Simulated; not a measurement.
Bi: the change of energy less free atoms and pressure with volume per atom

Periodic Kohn-Sham DFT of a crystal at fixed atoms; pressure and stress are positive in compression; the energy is the free energy less that of spherical unpolarised free atoms; site moments are those in the method's own spheres, positive along +z. The results are calculated, by an electronic-structure code.

Cell of the first row (space group C2/m, No. 12):
```
cell vectors (Å)
   3.2912    -3.0141     0.0000
   3.2912     3.0141     0.0000
  -1.1354     0.0000     3.0511
atoms (fractions of the cell vectors)
Bi  0.25180  0.25180  0.14900
Bi  0.74820  0.74820  0.85100
```

Settings of every row: method all-electron LAPW; functional PBE; relativity scalar; k mesh 8x8x12; filling fermi-dirac; smearing width 0.05 eV; basis error target 1 meV/atom; nucleus gaussian.

Atom start moment: 0 on all atoms.

Limits: no spin-orbit coupling on heavy atoms.

| row | volume per atom (Å³) | energy less free atoms (eV/atom) | pressure (GPa) |
| --- | --- | --- | --- |
| 1 | 30.267 | -3.7455 | 7.139 |
| 2 | 30.898 | ? | ? |
| 3 | 31.528 | -3.7896 | 4.173 |
| 4 | 32.159 | -3.8034 | 2.909 |
| 5 | 32.789 | -3.8126 | 1.771 |

Question: what energy less free atoms and pressure should row 2 give?

Worked fit of energy less free atoms. Take u = (V_r/V)^(2/3) − 1 with V_r = 31.843 Å³ an atom, which is twice the finite (Eulerian) strain; such expansions in the strain, on which the Birch-Murnaghan equation of state is built, carry the rest volume and the bulk modulus. The shown rows have u = 0.03442, 0.00665, -0.00656, -0.01933. Least squares give energy less free atoms = −3.79712 + 1.0512 × u + 13.027 × u² eV/atom; a straight line predicts inner rows, each left out in turn, worse (root mean square 0.0058 against 0.00012 eV/atom). The rows lie off it by 0.0000, 0.0000, 0.0001, 0.0000. The withheld row has u = 0.02029, so the fit gives −3.79712 + 1.0512 × (0.02029) + 13.027 × (0.02029)² = -3.7704 eV/atom.

The calculation gave -3.7704 eV/atom. The fit meets it to the printed digit.

Worked fit of pressure. Take u = (V_r/V)^(2/3) − 1 with V_r = 31.843 Å³ an atom, which is twice the finite (Eulerian) strain; such expansions in the strain, on which the Birch-Murnaghan equation of state is built, carry the rest volume and the bulk modulus. The shown rows have u = 0.03442, 0.00665, -0.00656, -0.01933. Least squares give pressure = 3.5249 + 95.845 × u + 265.85 × u² GPa; a straight line predicts inner rows, each left out in turn, worse (root mean square 0.12 against 0.0029 GPa). The rows lie off it by 0.000, -0.001, 0.001, -0.001. The withheld row has u = 0.02029, so the fit gives 3.5249 + 95.845 × (0.02029) + 265.85 × (0.02029)² = 5.579 GPa.

The calculation gave 5.578 GPa. The fit lies 0.001 GPa (0.019 % of the column's range) above it, one unit of the last digit.

Run times: 5 timed runs behind this (inputs of 2 atoms) took 67 to 86 s of wall time each (median 68 s), on one thread (processor not recorded). The program was a development build.
